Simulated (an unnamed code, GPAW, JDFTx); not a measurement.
# MnSe: programs and potentials compared

```
CELL_PARAMETERS angstrom
0.00000 2.91000 2.91000
2.91000 0.00000 2.91000
2.91000 2.91000 0.00000
ATOMIC_POSITIONS crystal
Se 0.75000 0.75000 0.75000
Mn 0.00000 0.00000 0.00000
```

Alike in all runs: task single point; functional PBEsol; k mesh 8 × 8 × 8; occupations gaussian, width 0.05 eV; collinear spin, ferromagnetic start; no spin-orbit coupling. Pressure is positive in compression and, in plane waves, holds the error of the finite cutoff.

| program and potentials | plane-wave cutoff (eV) | notes | band gap (eV) | pressure (GPa) | net moment per atom (μB) |
| --- | --- | --- | --- | --- | --- |
| GPAW, PAW data sets generated for this functional | 600 | 10.5 valence electrons an atom on average | no gap | -0.04 | 2.44 |
| JDFTx, PseudoDojo-SR-PBEsol-0.4.1-standard with smoothed tails | 1306 | 15.5 valence electrons an atom on average | no gap | -0.09 | 2.44 |
| unnamed code, all-electron LAPW, scalar-relativistic | - | - | no gap | -0.27 | 2.44 |

None finds a gap. The pressure spans -0.27 (unnamed code, all-electron LAPW, scalar-relativistic) to -0.04 GPa (GPAW, PAW data sets generated for this functional), with all-electron results at -0.27. All agree on the net moment per atom. The state is the one that the start led to, which needn't be the lowest.

The functional is the same throughout but for its coding, so the spread measures potentials, basis and numerics; runs on potential files found faulty are left out.

Wall time with 2 atoms in the input: PBEsol single point in the unnamed code, 20 s on 2 threads of Intel Xeon at 2.7 GHz. The hosts were shared with other jobs. The unnamed code was a development build.
